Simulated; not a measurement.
Write the native input for the program that does the following.

| Item | Value |
| --- | --- |
| Task | single point |
| Functional | PBE |
| Potentials or basis | all-electron LAPW, scalar-relativistic |
| Cutoff | 257 eV (chosen from the basis error) |
| Basis error allowed | 0.001 eV/atom |
| k mesh | 8 × 8 × 8 |
| Occupations | gaussian, width 0.023 eV |
| Spin | no spin polarisation |

Crystal: AlAs.

```xyz
2
Lattice="0.0000 2.8304 2.8304 2.8304 0.0000 2.8304 2.8304 2.8304 0.0000" Properties=species:S:1:pos:R:3 pbc="T T T"
As    4.2456    4.2456    4.2456
Al    0.0000    0.0000    0.0000
```

The input as run:

input.yaml

```yaml
crystal:
  lattice:
    - [0.0, 2.8304, 2.8304]
    - [2.8304, 0.0, 2.8304]
    - [2.8304, 2.8304, 0.0]
  atoms:
    - { symbol: As, position: [0.75, 0.75, 0.75] }
    - { symbol: Al, position: [0.0, 0.0, 0.0] }
kpoints:
  mp_grid: { grid: [8, 8, 8] }
scf:
  occupations: { method: gaussian, width: 0.023 }
hamiltonian:
  xc: pbe
  pseudopotentials: { kind: all_electron, lapw: { basis_error: 0.001 } }
output:
  forces: true
  stress: true
  eigenvalues: true
```

Potentials or basis: all-electron LAPW, scalar-relativistic.

The run is started by

```bash
$ dft run input.yaml --threads 1 --pin off --max-ram 3072MiB --backend cpu --events-out ev --progress --plain --runs-dir out
```

It gave:

| Property | Result |
| --- | --- |
| Pressure | 2.6 GPa |
| Band gap on the k mesh | 1.44 eV, indirect (least direct gap 2.05 eV) |

It took 6.2 s on 1 thread of Intel(R) Xeon(R) Platinum 8488C (Sapphire Rapids), with other jobs on the host, peak memory 0.3 GiB.
